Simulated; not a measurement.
Density of states of As2Ru (Pnnm, a = 5.435 Å, b = 6.202 Å, c = 3.001 Å, α = 90.00°, β = 90.00°, γ = 90.00°), in states per eV and primitive cell, averaged over bins of 0.3 eV. Method: DFT r2SCAN, scalar-relativistic, plane waves, PAW.

Cutoff 500 eV; k points 6×6×10 on the computed 6-atom cell (Γ-centred); Gaussian smearing, width 0.02 eV; no spin polarisation.

The cell is relaxed at this level. The states (both spins) are summed by tetrahedra on a 9×9×15 mesh at the self-consistent density. Energies are bin centres; the table starts no lower than −8 eV and ends at 6 eV, or lower where the solved bands end.

The gap is 0.58 eV at this level, with the zero inside it.

```tsv
E − E_F (eV)	total	Ru 4d	As 4p	As 4s	Ru 5s
-6.50	0.33	0.08	0.23	0.01	0.02
-6.20	1.71	0.36	1.21	0.04	0.08
-5.90	2.85	0.64	1.99	0.07	0.11
-5.60	3.64	0.97	2.35	0.11	0.17
-5.30	3.80	1.05	2.43	0.11	0.17
-5.00	4.06	1.35	2.40	0.11	0.14
-4.70	3.74	1.43	2.02	0.13	0.11
-4.40	3.31	1.50	1.60	0.11	0.07
-4.10	4.44	2.09	2.09	0.13	0.09
-3.80	4.07	1.82	1.98	0.14	0.08
-3.50	4.14	1.87	2.00	0.13	0.09
-3.20	5.73	2.91	2.49	0.15	0.10
-2.90	4.54	2.24	2.02	0.14	0.07
-2.60	4.66	2.52	1.84	0.16	0.07
-2.30	5.50	3.39	1.83	0.13	0.06
-2.00	7.39	5.02	2.02	0.18	0.06
-1.70	8.49	5.90	2.21	0.17	0.04
-1.40	4.18	2.54	1.43	0.09	0.03
-1.10	5.77	3.24	2.27	0.11	0.03
-0.80	7.57	4.76	2.51	0.12	0.02
-0.50	3.39	1.68	1.56	0.06	0.01
-0.20	0.01	0.00	0.01	0.00	0.00
0.10	0.00	0.00	0.00	0.00	0.00
0.40	0.27	0.16	0.10	0.01	0.00
0.70	1.52	0.90	0.52	0.07	0.01
1.00	3.53	2.15	1.15	0.16	0.02
1.30	2.81	1.51	1.09	0.13	0.04
1.60	1.39	0.53	0.69	0.13	0.01
1.90	1.47	0.50	0.73	0.20	0.01
2.20	2.13	0.77	0.97	0.31	0.02
2.50	3.30	1.24	1.47	0.44	0.04
2.80	5.60	2.08	2.63	0.57	0.07
3.10	2.96	0.83	1.70	0.23	0.04
3.40	3.53	0.83	2.15	0.24	0.08
3.70	3.75	0.76	2.39	0.22	0.10
4.00	3.90	0.67	2.63	0.23	0.07
4.30	2.67	0.40	1.93	0.14	0.03
4.60	2.18	0.35	1.55	0.09	0.02
4.90	2.79	0.45	1.97	0.08	0.04
5.20	3.45	0.58	2.42	0.08	0.05
5.50	3.69	0.65	2.59	0.07	0.05
5.80	1.51	0.30	1.02	0.03	0.03
```

The columns after the total are the main Löwdin projections on the occupied valence shells of the potentials; 2 others are left out. The rest of the total lies in those, in shells that are empty in the free atom, which aren't projected, and between the atoms.

Cost: 1 run of about 3.7 core-minutes, on Arm Neoverse V2 (shared hosts).